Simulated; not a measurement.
The system is ScF3.

```xyz
4
Lattice="4.0125 0.0000 0.0000 0.0000 4.0125 0.0000 0.0000 0.0000 4.0125" Properties=species:S:1:pos:R:3 pbc="T T T"
Sc    0.0000    0.0000    0.0000
F     0.0000    0.0000    2.0062
F     0.0000    2.0062    0.0000
F     2.0062    0.0000    0.0000
```

Base run:

| Item | Value |
| --- | --- |
| Program | unnamed code |
| Functional | PBEsol |
| Potentials or basis | all-electron LAPW, scalar-relativistic |
| Cutoff | 355 eV (chosen from the basis error) |
| Basis error allowed | 0.002 eV/atom |
| k mesh | 7 × 7 × 7 |
| Occupations | fermi-dirac, width 0.05 eV |
| Spin | no spin polarisation |

Its results: band gap on the k mesh 6.32 eV, indirect (least direct gap 6.82 eV); pressure 0.6 GPa.

Task: The run is repeated on the same cell with these changes: functional from PBEsol to r2SCAN. What comes out?

Result: Band gap on the k mesh 7.09 eV, indirect (least direct gap 7.58 eV); pressure 1.3 GPa.

r2SCAN gives the wider gap, since meta-GGAs in the generalised Kohn-Sham scheme recover part of the derivative discontinuity.

A k mesh can miss the band edges.

Wall times with 4 atoms in the input: PBEsol band structure, 12 s; r2SCAN band structure, 14 s. They ran on 2 threads of Arm Neoverse V1. The times give a sense of scale, and aren't a controlled comparison. The hosts were shared with other jobs. The program was a development build.
